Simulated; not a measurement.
TiAl3 under changes of volume

One of the cells (15.634 Å³/atom); the others are scaled copies at fixed shape and fractional positions:

```
Ti Al
1.0
    -1.91111    1.91111    4.28067
     1.91111   -1.91111    4.28067
     1.91111    1.91111   -4.28067
Ti Al
1 3
Direct
  0.00000 0.00000 0.00000
  0.25000 0.75000 0.50000
  0.75000 0.25000 0.50000
  0.50000 0.50000 0.00000
```

The cell comes from a database or a generator and needn't be the stable form of this composition.

```yaml
Program: an electronic-structure code
Functional: r2SCAN
Potentials_or_basis: all-electron LAPW, scalar-relativistic
Cutoff: 196 eV (chosen from the basis error)
Basis_error_allowed: 0.002 eV/atom
k_mesh: 10 × 10 × 10
Occupations: fermi-dirac, width 0.05 eV
Spin: no spin polarisation
```

```csv
volume (Å³/atom),energy over the lowest point (meV/atom),pressure (GPa)
14.696,23.27,8.2
15.009,10.18,5.3
15.322,2.59,2.6
15.634,0.00,0.2
15.947,?,?
16.260,7.93,-4.0
16.572,17.59,-5.8
```

Task: What does the run at 15.947 Å³/atom give?

Result: Energy over the lowest point 1.93 meV/atom; pressure -2.0 GPa.

Worked out: A Birch-Murnaghan fit of order 3 (a polynomial in V^(-2/3)) to the other rows has its minimum at 15.65 Å³/atom with B0 = V·E''(V) = 115 GPa and B' = 4.0 at fixed shape and positions, which overstates the stiffness. It gives 1.92 meV/atom at 15.947 Å³/atom, against the run's 1.93, and -dE/dV = -2.1 GPa, against -2.0.

Energies are extrapolated to zero smearing.

Run times: 7 timed runs behind this (r2SCAN single point; inputs of 4 atoms) took 16 to 17 s of wall time each (median 17 s), on 2 threads of Arm Neoverse V2. Launch command: `dft run input.yaml --threads 2 --pin off --max-ram 6144MiB --backend cpu --events-out ev --progress --plain --runs-dir out`. The hosts were shared, so the times are rough. The program was a development build.
